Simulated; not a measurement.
# TaNO: a single-point run

Wanted: field gradients for TaNO.

Computed with an electronic-structure code (Kohn-Sham DFT, with the functional, basis and potentials that each input names (as first typed), unless a step's input says otherwise).

1 further run of the same task is left out (it didn't finish).

## 1. The system as given

The structure is monoclinic, space group C2/m (No. 12). Conventional cell: a = 12.986 Å, b = 3.891 Å, c = 6.725 Å, α = 90.00°, β = 107.41°, γ = 90.00°. Ta (site symmetry m) has 3 O at 1.93 to 1.99 Å and 3 N at 1.95 to 2.21 Å as nearest neighbours. Ta (site symmetry m) has 4 N at 1.90 to 2.20 Å and 1 O at 1.92 Å as nearest neighbours. Around N (site symmetry m) lie 4 Ta at 2.05 to 2.20 Å. Around N (site symmetry m) lie 3 Ta at 1.90 to 2.21 Å. O (site symmetry m) has 2 Ta at 1.99 Å as nearest neighbours. O (site symmetry m) is surrounded by 2 Ta at 1.92 to 1.93 Å.

Coordinates:

```
CELL_PARAMETERS angstrom
6.49310 -1.94545 0.00000
6.49310 1.94545 0.00000
-2.01263 0.00000 6.41719
ATOMIC_POSITIONS crystal
Ta 0.60240 0.60240 0.20630
Ta 0.39760 0.39760 0.79370
Ta 0.31100 0.31100 0.19420
Ta 0.68900 0.68900 0.80580
N 0.75860 0.75860 0.14750
N 0.24140 0.24140 0.85250
N 0.44580 0.44580 0.13720
N 0.55420 0.55420 0.86280
O 0.13470 0.13470 0.21090
O 0.86530 0.86530 0.78910
O 0.35860 0.35860 0.49310
O 0.64140 0.64140 0.50690
```

## 2. The run

Contents of input.yaml:

```yaml
crystal:
  lattice:
    - [6.4931, -1.94545, 0.0]
    - [6.4931, 1.94545, 0.0]
    - [-2.01263, 0.0, 6.41719]
  atoms:
    - { symbol: Ta, position: [0.6024, 0.6024, 0.2063] }
    - { symbol: Ta, position: [0.3976, 0.3976, 0.7937] }
    - { symbol: Ta, position: [0.311, 0.311, 0.1942] }
    - { symbol: Ta, position: [0.689, 0.689, 0.8058] }
    - { symbol: "N", position: [0.7586, 0.7586, 0.1475] }
    - { symbol: "N", position: [0.2414, 0.2414, 0.8525] }
    - { symbol: "N", position: [0.4458, 0.4458, 0.1372] }
    - { symbol: "N", position: [0.5542, 0.5542, 0.8628] }
    - { symbol: O, position: [0.1347, 0.1347, 0.2109] }
    - { symbol: O, position: [0.8653, 0.8653, 0.7891] }
    - { symbol: O, position: [0.3586, 0.3586, 0.4931] }
    - { symbol: O, position: [0.6414, 0.6414, 0.5069] }
kpoints:
  mp_grid: { grid: [8, 8, 5] }
scf:
  occupations: { method: fermi_dirac, width: 0.02 }
  max_iter: 100
hamiltonian:
  xc: pbe
  pseudopotentials: { kind: paw, frozen_core: stored }
  hubbard: { sites: [{ species: Ta, l: f, u_eff: 30.0 }] }
output:
  forces: true
  stress: true
  populations: true
  efg: { quadrupole_moments_barn: { Ta: 3.17, "N": 0.02044, O: -0.02558 } }
```

On the command line:

```bash
> dft run input.yaml --threads 4 --pin off --max-ram 8192MiB --backend cpu --events-out ev --progress --plain --runs-dir out
```

The log of the run:

```text
Error: inconsistent input (hamiltonian.hubbard.sites[].l, hamiltonian.hubbard.sites[].shell): hamiltonian.hubbard: the Ta pseudopotential carries no l=3 pseudo-atomic shell — pick an l its table provides
```

Run time: 0.09 s. Hardware: 4 threads of Intel Xeon 6975P-C (Granite Rapids), shared host; peak memory 0.086 GiB.

## 3. Diagnosis

The run ended at the input check. It says: «inconsistent input (hamiltonian.hubbard.sites[].l, hamiltonian.hubbard.sites[].shell): hamiltonian.hubbard: the Ta pseudopotential carries no l=3 pseudo-atomic shell — pick an l its table provides»

The suspect setting: hamiltonian.hubbard.sites is [{species: Ta, l: f, u_eff: 30.0}]. U was placed on a shell that is absent, full or empty, where it has nothing to correct.

Fix: delete hamiltonian.hubbard.sites.

## 4. The mended run

Level of this run: DFT, PBE, plane-wave PAW, default files, scalar-relativistic, frozen cores.

Other changes include scf.max_iter.

Changes to input.yaml since step 2:

```diff
@@ -22,3 +22,2 @@
   occupations: { method: fermi_dirac, width: 0.02 }
-  max_iter: 100
 hamiltonian:
@@ -26,3 +25,2 @@
   pseudopotentials: { kind: paw, frozen_core: stored }
-  hubbard: { sites: [{ species: Ta, l: f, u_eff: 30.0 }] }
 output:
```

On the command line:

```bash
> dft run input.yaml --threads 4 --pin off --max-ram 8192MiB --backend cpu --events-out ev --progress --plain --runs-dir out
```

The main lines of its log:

```text
[...]
Basis set: ecut = 420 eV, 3183 PW (Γ), exchange–correlation on 96×96×90 points (8 copies of the dense FFT grid, shifted against one another)
[...]
k-points: 93 of 320
[...]
SCF iter   1: F=—  HF=-43547.669161 eV  |F-HF|=—  |Δ(HF+E_count)|=         —  Δρ=4.17e-3  dr2=2.07e-2  ethr=1.77e-3  ⟨swp⟩=6.7  Hψ=21343  notcnv=0  defer=43
preconditioner: auto → Resta (q_TF=auto, 2.500 Å⁻¹)  ε∞=6.1  [insulator: Δε(μ)=2.306 eV  Ē_g=10.343 eV  σ=0.020 eV  W_gap=1.00  n_scr=44 (ndim 8)  ℏωp=23.3 eV  f_vac=0.116  D(μ)=0.00/eV (n_scr^D=0)  ε∞_Penn≈6.1]
SCF iter   2: F=—  HF=-43547.667967 eV  |F-HF|=—  |Δ(HF+E_count)|=   1.19e-3  Δρ=2.16e-3  dr2=3.78e-3  ethr=2.15e-5  ⟨swp⟩=2.0  Hψ=9538  notcnv=0  defer=510
[...]
SCF iter   8: F=—  HF=-43547.669330 eV  |F-HF|=—  |Δ(HF+E_count)|=   4.64e-7  Δρ=7.28e-6  dr2=1.01e-7  ethr=6.38e-10  ⟨swp⟩=2.0  Hψ=7308  notcnv=0  defer=510
SCF iter   9: F=-43547.669330 eV  HF=-43547.669330 eV  |F-HF|=1.31e-8  |Δ(HF+E_count)|=   4.25e-8  Δρ=4.25e-6  dr2=3.99e-8  ethr=1.04e-10  ⟨swp⟩=12.3  Hψ=23748  notcnv=0
[...]
SCF converged after 9 iterations
Free energy (F): -43547.669330 eV
[...]
E sigma→0 (E₀):  -43547.669330 eV
Fermi energy:    10.261899 eV
[...]
  P = ⅓ Tr σ = 3.5002 GPa (35.002 kbar)
[...]
```

Wall time 9.7 s (4 threads of Intel Xeon 6975P-C (Granite Rapids), shared host); peak memory 0.98 GiB.

The printed gradients, by site:

| site | atoms | first shell | V_zz (10²¹ V/m²) | η | C_Q (MHz) |
| --- | --- | --- | --- | --- | --- |
| Ta1 | 1, 2 | 3 O at 1.93–1.99 Å, 3 N at 1.95–2.21 Å | -6.87 | 0.31 | -527 (¹⁸¹Ta) |
| Ta3 | 3, 4 | 4 N at 1.90–2.20 Å, 2 O at 1.92–2.33 Å | 12.29 | 0.65 | 942 (¹⁸¹Ta) |
| N5 | 5, 6 | 4 Ta at 2.05–2.20 Å | -0.52 | 0.19 | -0.256 (¹⁴N) |
| N7 | 7, 8 | 3 Ta at 1.90–2.21 Å | -2.02 | 0.75 | -0.996 (¹⁴N) |
| O9 | 9, 10 | 3 Ta at 1.99–2.33 Å | -2.86 | 0.93 | 1.77 (¹⁷O) |
| O11 | 11, 12 | 2 Ta at 1.92–1.93 Å, angle 177° | 1.43 | 0.38 | -0.883 (¹⁷O) |

V_zz is the principal component of the electric field gradient with the largest magnitude, η = (V_xx − V_yy)/V_zz and C_Q = eQV_zz/h. Q values from Pyykkö, Mol. Phys. 116, 1328 (2018).

## 5. Summary of results

```
                           quantity                     value
                          first try                   refused
                              cause      U on a missing shell
                         second try   converged, 9 SCF cycles
energy (zero set by the potentials)            -43547.6693 eV
                           pressure                  3.50 GPa
                    gap on the mesh                   2.28 eV
                      largest force                0.517 eV/Å
               largest V_zz in size  12.29 × 10²¹ V/m² at Ta3
```

**Reading.** The second try converges in 9 SCF cycles. The largest force in the second run is 0.517 eV/Å, so the atoms are not at their relaxed places.

These are semilocal Kohn-Sham gaps, which aren't the measured quantity. Such gaps usually fall short of the measured ones.
